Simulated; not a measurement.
## LiScW2O8 — electric field gradients

The cell is a computed structure from the Materials Project (it need not be an observed phase), taken as it stands.

```cif
data_LiScW2O8
_symmetry_space_group_name_H-M 'C2/c'
_symmetry_Int_Tables_number 15
_cell_length_a 9.6661
_cell_length_b 11.6083
_cell_length_c 5.0747
_cell_angle_alpha 90.000
_cell_angle_beta 91.302
_cell_angle_gamma 90.000
loop_
_atom_site_label
_atom_site_type_symbol
_atom_site_symmetry_multiplicity
_atom_site_Wyckoff_symbol
_atom_site_fract_x
_atom_site_fract_y
_atom_site_fract_z
Li Li 4 e 0.5000 0.8329 0.2500
Sc Sc 4 e 0.5000 0.3318 0.2500
W W 8 f 0.2532 0.0862 0.2473
O9 O 8 f 0.3784 0.3172 0.9033
O13 O 8 f 0.8593 0.9432 0.4351
O17 O 8 f 0.3770 0.1899 0.3868
O21 O 8 f 0.6472 0.9487 0.0646
```

One atom of each set is listed; the run and its k-mesh use a cell of 24 atoms with edges of 7.55, 7.55, 5.07 Å.

Level of theory: DFT, r2SCAN, plane waves and PAW, scalar-relativistic, 500 eV cutoff, Γ-centred 3×3×5 k-points, Fermi–Dirac smearing 0.02 eV.

V_zz is the principal component of the electric field gradient with the largest magnitude, η = (V_xx − V_yy)/V_zz and C_Q = eQV_zz/h.

7Li: I = 3/2, Q = -40.10 mb; 45Sc: I = 7/2, Q = -220.0 mb; ¹⁷O: I = 5/2, Q = -25.58 mb. Quadrupole moments are those of Pyykkö's year-2017 table.

(1) Which values are expected at the nuclei?

## Answers

(1) 

| site | atoms | first shell | V_xx, V_yy, V_zz (10²¹ V/m²) | η | C_Q (MHz) |
| --- | --- | --- | --- | --- | --- |
| Li | 2 | 6 O at 2.19–2.25 Å | 0.010, 0.021, -0.031 | 0.34 | 0.030 |
| Sc | 2 | 6 O at 2.10–2.16 Å | -0.56, -1.17, 1.73 | 0.35 | -9.20 |
| W | 4 | 6 O at 1.83–2.18 Å | -3.35, -9.85, 13.20 | 0.49 | – |
| O9 | 4 | 1 W at 1.85 Å, 1 Sc at 2.10 Å, 1 Li at 2.25 Å | 0.070, 1.68, -1.75 | 0.92 | 1.08 |
| O13 | 4 | 2 W at 1.99–2.18 Å, 1 Sc at 2.11 Å; also 1 Sc at 3.33 Å | 0.77, 2.94, -3.70 | 0.59 | 2.29 |
| O17 | 4 | 1 W at 1.83 Å, 1 Sc at 2.16 Å, 1 Li at 2.19 Å | 0.17, 1.27, -1.43 | 0.77 | 0.887 |
| O21 | 4 | 2 W at 1.91–2.08 Å, 1 Li at 2.19 Å; also 1 Li at 3.30 Å | 0.51, 2.25, -2.76 | 0.63 | 1.71 |

At O13 V_zz stands upright on the plane through its three neighbours (within 12°).

W has no stable isotope with a ground-state quadrupole moment in the table, so no C_Q is given.

At this cell the r2SCAN pressure is -11 GPa, so with r2SCAN the cell would shrink if it were relaxed. The entry's cell may itself be off. The largest force is 1.6 eV/Å, so the atoms aren't at the calculated equilibrium and relaxing them would move these values. Without spin–orbit coupling the gradients at and beside W can be off by some per cent, at some sites by more.

Hardware: 1 thread of Arm Neoverse V1 (aarch64; 8 cores open to the job, memory cap 2.5 GiB, no GPU), a shared host with a load of 0.5 a core. Wall time 2.2 min, CPU time 2.2 min, peak memory 1.4 GiB.
